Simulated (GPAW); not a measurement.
Runs of GPAW 26.7.0 on Ti. It takes space group P6_3/mmc (No. 194, hexagonal). Conventional cell: a = 2.950 Å, b = 2.950 Å, c = 4.680 Å, α = 90.00°, β = 90.00°, γ = 120.00°. Ti (site symmetry -6m2) has 12 Ti at 2.89 to 2.95 Å as nearest neighbours. 

| task | level | potentials or basis | U | cell | k mesh | band path | band points | optimizer | fmax | max steps | gap on the mesh (eV) | pressure (GPa) | relaxed volume (Å³/atom) |
| --- | --- | --- | --- | --- | --- | --- | --- | --- | --- | --- | --- | --- | --- |
| band structure | M06-L | GPAW PAW data sets (gpaw-data 1.2.1), pw | - | as given | 7 × 7 × 4 | GMKGALHA,LM,KH | 80 | - | - | - | - | -2.1 | - |
| relaxation of cell and atoms | PBE+D3 | GPAW PAW data sets (gpaw-data 1.2.1), pw | - | relaxed | 7 × 7 × 4 | - | - | FIRE | 0.01 eV/Å | 40 | none | 0.0 | 16.57 |
| relaxation of cell and atoms | PBEsol+D3(BJ) | PAW data sets generated in the run's folder for this functional, pw | - | relaxed | 10 × 10 × 6 | - | - | FIRE | 0.05 eV/Å | 100 | none | -0.4 | 15.88 |
| relaxation of cell and atoms | revPBE+D4 | the program's PAW data sets (release 1.2.1) made for this functional, pw | - | relaxed to 10 GPa | 10 × 10 × 6 | - | - | FIRE | 0.05 eV/Å | 100 | none | 10.4 | - |
| relaxation of cell and atoms | revPBE+D3 | the program's PAW data sets (release 1.2.1) made for this functional, pw | - | relaxed | 7 × 7 × 4 | - | - | BFGS | 0.02 eV/Å | 60 | none | -0.1 | 16.26 |
| band structure | PBE+U | GPAW PAW data sets (gpaw-data 1.2.1), pw | Ti d U = 5.3 eV | as given | 7 × 7 × 4 | GMKGALHA,LM,KH | 60 | - | - | - | - | (a) | - |
| relaxation of cell and atoms | revPBE | the program's PAW data sets (release 1.2.1) made for this functional, pw | - | relaxed to 2 GPa | 7 × 7 × 4 | - | - | LBFGS | 0.02 eV/Å | 40 | none | 2.0 | - |
| relaxation of cell and atoms | revPBE+D3(BJ) | the program's PAW data sets (release 1.2.1) made for this functional, pw | - | relaxed | 10 × 10 × 6 | - | - | BFGS | 0.02 eV/Å | 100 | none | 0.0 | (b) |

Alike in all rows: no spin polarisation; cutoff (eV) 600; smearing fermi-dirac 0.05 eV.

Question: Estimate the missing entries.

Answer: (a) 6.7; (b) 16.01.

Caveats: the real-space grid changes only in steps as the cell moves (some runs); pairwise dispersion overbinds metals, which lowers pressure and volume (some runs); the PAW data sets were made with another functional, which shifts forces and pressure a little (some runs); U without spin polarisation on a metal has little footing (some runs); the U is typed as a test and isn't derived for this compound (some runs).

A gap of «none» marks a metal or a gap under the smearing width.

Run times: 8 timed runs behind this (inputs of 2 atoms) took 44 s to 8.8 min of wall time each (median 3.4 min), on one thread of Arm Neoverse V1. Among them: PBE+U band structure, 44 s; revPBE+D3 cell relaxation, 75 s; revPBE+D3(BJ) cell relaxation, 3.2 min; revPBE+D4 cell relaxation, 3.7 min; PBEsol+D3(BJ) cell relaxation, 7.4 min; M06-L band structure, 8.8 min. This isn't a like-for-like benchmark. The hosts were shared with other jobs, which can slow a run.
